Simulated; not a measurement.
# Calculated 57Fe Mössbauer parameters for Fe3PO7

Cell: a COD entry, its atoms then relaxed with PBE in this cell.

Space group R3m:H (No. 160); a = 8.0060, c = 6.8630 Å, γ = 120.00°.

```csv
site,Wyckoff,site symmetry,x,y,z
Fe,9b,.m,0.1310,0.8690,0.4096
P,3a,3m,0.0000,0.0000,0.0031
O5,3a,3m,0.0000,0.0000,0.2319
O6,9b,.m,0.8721,0.1279,0.5114
O9,9b,.m,0.2276,0.7724,0.6047
```

One atom of each set is listed; the run and its k-mesh use a cell of 11 atoms with edges of 5.16, 5.16, 5.16 Å.

Method: Kohn–Sham DFT, PBE, plane waves and PAW, scalar-relativistic, collinear spin, 420 eV cutoff, Γ-centred 6×6×6 k-points, Fermi–Dirac smearing 0.02 eV. Start moments as typed (μB): 5 on each Fe, none on the rest. The program fits them to the shells of the files, so those used differ somewhat.

Isomer shifts (against α-Fe) follow from the electron density at the nucleus, δ = α(ρ − ρ₀), with α = -0.366 mm s⁻¹ a₀³ and ρ₀ = 14904.00 a₀⁻³ from a line fitted to 10 measured compounds at this level of theory (rms miss 0.11 mm/s). ΔE_Q = ½eQV_zz(1 + η²/3)^½ with Q = 0.160 b for the 14.4 keV state. B_c is the Fermi-contact field along the atom's own moment; orbital and dipolar fields are not included.

**Question.** Give the isomer shift and quadrupole splitting and contact field of each Fe site.

**Answer.** 

```json
{"site": "Fe", "atoms": "3", "first shell": "5 O at 1.89–2.19 Å", "ρ − ρ₀ (a₀⁻³)": "-1.22", "δ (mm/s)": "0.45", "ΔE_Q (mm/s)": "-0.87", "η": "0.07", "|m| (μB)": "3.71", "B_c (T)": "-22.7"}
```

The shift of Fe is typical of high-spin Fe(III).

At this cell the PBE pressure is 8 GPa, so with PBE the cell would grow if it were relaxed. Runs of this kind can end above the lowest electronic state. With these PAW files V_zz is typically within 2 to 3 % of all-electron values, but misses above 10 % occur on Fe. With a gap of 0.2 eV on this mesh, the gradients can still move by some per cent as the k-mesh gets denser. All moments are parallel here, as the start or the cell imposes; many such compounds order antiparallel, where fields and spin densities carried over to other atoms largely cancel. The magnetic order is the one that the run reached from its start moments, not necessarily the measured one; the program found signs of a lower order. Semilocal functionals underestimate the core's spin polarisation, so contact fields of ionic iron come out too small in magnitude. On Fe B_c is a small difference of large parts, and can be wrong severalfold and even in sign.

The run behind this (11 atoms in its input) needed 55 s of wall time on 4 threads of Intel Xeon 6975P-C (Granite Rapids), with a peak memory of 0.88 GiB. Launch command: `dft run input.yaml --threads 4 --pin off --max-ram 10240MiB --backend cpu --events-out ev --progress --plain --runs-dir out`. The host was shared, and the program was a development build.
